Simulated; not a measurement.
Runs of the program on CuPd. It takes space group R-3m (No. 166, trigonal). The conventional cell has a = 2.709 Å, b = 2.709 Å, c = 12.657 Å, α = 90.00°, β = 90.00°, γ = 120.00°. Pd (site symmetry -3m) is surrounded by 6 Cu at 2.63 Å and 6 Pd at 2.71 Å. Around Cu (site symmetry -3m) lie 6 Pd at 2.63 Å and 6 Cu at 2.71 Å. The cell comes from a database or a generator and needn't be the stable form of this composition.

```csv
task,level,potentials or basis,spin,k mesh,cutoff (eV),basis error allowed,pressure (GPa),V0 of scaled cells (Å³/atom),B0 (GPa)
equation of state,PBEsol,"all-electron LAPW, scalar-relativistic",off,11 × 11 × 11,-,0.0005 eV/atom,-,13.10,186
equation of state,LDA,"all-electron LAPW, scalar-relativistic",off,11 × 11 × 11,-,0.001 eV/atom,-,12.69,(a)
equation of state,PBEsol,"all-electron LAPW, scalar-relativistic",off,11 × 11 × 11,-,0.001 eV/atom,-,13.10,186
band structure,r2SCAN,"all-electron LAPW, scalar-relativistic",off,11 × 11 × 11,286,0.001 eV/atom,-0.6,-,-
band structure,LDA,"all-electron LAPW, scalar-relativistic",off,11 × 11 × 11,286,0.001 eV/atom,-9.9,-,-
band structure,PBEsol,"all-electron LAPW, relativistic spinors","SOC, no magnetisation",8 × 8 × 8,286,0.001 eV/atom,-3.7,-,-
equation of state,r2SCAN,"all-electron LAPW, scalar-relativistic",off,11 × 11 × 11,-,0.001 eV/atom,-,13.36,(b)
band structure,PBEsol,"all-electron LAPW, scalar-relativistic",off,8 × 8 × 8,286,0.001 eV/atom,-3.7,-,-
single point,PBEsol,"all-electron LAPW, scalar-relativistic",off,11 × 11 × 11,286,0.001 eV/atom,-4.0,-,-
```

Alike in all rows: cell as given; smearing fermi-dirac 0.05 eV.

**Question.** Fill in the values left out.

**Answer.** (a) 208; (b) 172.

Caveats: the cell was scaled at fixed shape and fractional positions, which overstates the stiffness of a crystal with free parameters, most of all of layers and chains (some runs); the k mesh is thin for a metal, which can move the energy by tens of meV per atom (some runs).

Not every run made on this cell is shown here.

Timing: 9 timed runs behind this (inputs of 2 atoms) took 42 s to 7.3 min of wall time each (median 5.2 min), on one thread of various AMD EPYC and Intel Xeon processors. For example: PBEsol single point, 42 s; r2SCAN band structure, 44 s; LDA band structure, 67 s; PBEsol band structure with spin-orbit coupling, 5.2 min; PBEsol equation of state (2 runs), 5.5 to 6.8 min each; r2SCAN equation of state, 7.3 min. This isn't a like-for-like benchmark. The hosts were shared, and the program was a development build.
